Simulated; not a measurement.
InTe:

```
CELL_PARAMETERS angstrom
3.88236 0.00000 0.00000
0.00000 3.88236 0.00000
0.00000 0.00000 3.88236
ATOMIC_POSITIONS crystal
Te 0.50000 0.50000 0.50000
In 0.00000 0.00000 0.00000
```

The cell comes from a database or a generator and needn't be the stable form of this composition.

* Program: an electronic-structure code
* Task: relaxation of cell and atoms
* Functional: PBEsol0
* Potentials or basis: built-in PAW
* Cutoff: 420 eV (not typed: the program's choice for these potentials)
* k mesh: 4 × 4 × 4
* Occupations: fermi-dirac, width 0.05 eV
* Spin: no spin polarisation

At the start: volume 29.26 Å³/atom.

Problem. Where does the relaxation end?

Solution. It ends after 5 steps and the volume is 27.16 Å³/atom (-7.2 %); space group Pm-3m (No. 221, to 0.05 Å).

Step by step:
```
step  energy change (eV)  largest force (eV/Å)  volume (Å³)
   1              0.0000                0.0000        58.52
   2             -0.0489                0.0000        53.86
   3             -0.0494                0.0000        54.39
   4             -0.0494                0.0000        54.31
   5             -0.0483                0.0000        54.31
```

Final structure:
```yaml
crystal:
  lattice:
    - [3.78701, 0.00000, 0.00000]
    - [0.00000, 3.78701, 0.00000]
    - [0.00000, 0.00000, 3.78701]
  atoms:
    - { symbol: Te, position: [0.50000, 0.50000, 0.50000] }
    - { symbol: In, position: [0.00000, 0.00000, 0.00000] }
```

Caveat: the k mesh is coarse (spacing up to 0.40 Å⁻¹), so the values aren't converged, least of all with exact exchange; the plane-wave basis is chosen anew once the cell has moved, so the energies of steps on either side of that aren't comparable; the PAW data sets come from PBE, with cores solved anew for the run's functional, which leaves a small shift of forces and pressure.

Cost: the PBEsol0 cell relaxation behind this (2 atoms in its input) took 51 s of wall time on one NVIDIA H100 GPU, with 2 threads of AMD EPYC 7R13 (Zen 3). The host was shared, and the program was a development build.
